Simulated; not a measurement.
**YbRu2Ge2 (I4/mmm): equation of state**

The task here is to estimate one member of a computed series from the others.

The COD entry's cell or inner coordinates are ideal or old and differ from later refinements, so a difference from it is no clean test against experiment.

Method: DFT PBE+U (U_eff = 6 eV on Yb 4f), scalar-relativistic, plane waves, PAW.

These runs use a low cutoff (300 eV) and a coarse mesh on purpose, to show what cheap settings give: their numbers aren't properties of the material.

## Starting point

The structure is tetragonal, space group I4/mmm (No. 139). The conventional cell has a = 4.275 Å, b = 4.275 Å, c = 10.079 Å, α = 90.00°, β = 90.00°, γ = 90.00°. Yb (site symmetry 4/mmm) has 10 Ge at 3.30 to 3.71 Å and 8 Ru at 3.30 Å as nearest neighbours. Around Ge (site symmetry 4mm) lie 4 Ru at 2.44 Å and 1 Ge at 2.67 Å. Ru (site symmetry -4m2) has 4 Ge at 2.44 Å as nearest neighbours.

Coordinates:

```cif
data_structure
_symmetry_space_group_name_H-M 'P 1'
_symmetry_Int_Tables_number 1
_cell_length_a 5.8767
_cell_length_b 5.8767
_cell_length_c 5.8767
_cell_angle_alpha 137.343
_cell_angle_beta 137.343
_cell_angle_gamma 61.911
_cell_volume 92.10
loop_
_atom_site_label
_atom_site_type_symbol
_atom_site_fract_x
_atom_site_fract_y
_atom_site_fract_z
_atom_site_occupancy
Yb1 Yb 0.00000 0.00000 0.00000 1
Ge1 Ge 0.36773 0.36773 0.00000 1
Ge2 Ge 0.63227 0.63227 0.00000 1
Ru1 Ru 0.75000 0.25000 0.50000 1
Ru2 Ru 0.25000 0.75000 0.50000 1
```

An earlier run at PBE+U (U_eff = 6 eV on Yb 4f) left this cell at 18.420 Å³/atom and 0.01 GPa (6×6×6 mesh).

Volume factors to run: 0.980, 1.020, 0.960, 1.040.

The first run:

Contents of input.yaml:

```yaml
crystal:
  lattice:
    - [-2.123106639, 2.123106639, 5.0058232105]
    - [2.123106639, -2.123106639, 5.0058232105]
    - [2.123106639, 2.123106639, -5.0058232105]
  atoms:
    - { symbol: Yb, position: [0.0, 0.0, 0.0], spin: 0.05 }
    - { symbol: Ge, position: [0.3677253444, 0.3677253444, 0.0] }
    - { symbol: Ge, position: [0.6322746556, 0.6322746556, 0.0] }
    - { symbol: Ru, position: [0.75, 0.25, 0.5], spin: 0.05 }
    - { symbol: Ru, position: [0.25, 0.75, 0.5], spin: 0.05 }
basis:
  ecutwfc: 300
  ecutrho_ratio: 4
kpoints:
  mp_grid: { grid: [6, 6, 6] }
hamiltonian:
  xc: pbe
  hubbard:
    sites:
      - { species: Yb, l: f, u_eff: 6.0, starting_ns: start.occupation_matrices }
    ns_hold: { iters: 6 }
scf:
  occupations: { method: gaussian, width: 0.05 }
  lower_state_search: "off"
output:
  forces: true
  stress: true
  eigenvalues: true
  populations: true
magnetization:
  spin_polarized: true
relax:
  f_tol: 0.01
  max_steps: 40
  cell: { stress_tol: 0.1, fix: [volume] }
```

start.occupation_matrices holds the open shells' occupation matrices from the neighbouring geometry.

Started as:

```console
dft run input.yaml --threads 2 --pin off --max-ram 5120MiB --backend cpu --events-out ev --progress --plain --runs-dir out
```

Steps of the session up to this table: Volume × 0.980; Scaling the volume by 1.020; Volume × 0.960; Volume × 1.040.

One table of the session follows, with a row left open; its other results are not shown here.

It belongs to the step «Energy and pressure against volume». 

```
volume (Å³/atom)  energy (meV/atom)  pressure (GPa)
          17.683               8.58            4.71
          18.051                  ?               ?
          18.420               0.00            0.01
          18.788               0.98           -1.84
          19.157               7.05           -3.50
```

Q: Estimate the row for volume (Å³/atom) = 18.051 from the others.

Worked estimate for «energy (meV/atom)». A straight line through the neighbours (17.683, 8.58) and (18.420, 0.00) gives 8.58 + (0.00 − 8.58) × (18.051 − 17.683) / (18.420 − 17.683) = 4.30; a parabola fitted to 3 rows on both sides gives 2.54.

As computed: energy (meV/atom): 2.27; pressure (GPa): 2.15. In «energy (meV/atom)» the line misses by +2.03 and the parabola by +0.27.

To keep in mind: Warnings in the runs' records: cutoff below recommended, seeded moment not kept, filled band counts differ across k points, stability check not made.

Timing: 5 of the runs behind this (inputs of 5 atoms) needed 57 to 59 s of wall time each (median 58 s), on 2 threads of Arm Neoverse V1. The hosts were shared, and the program was a development build.
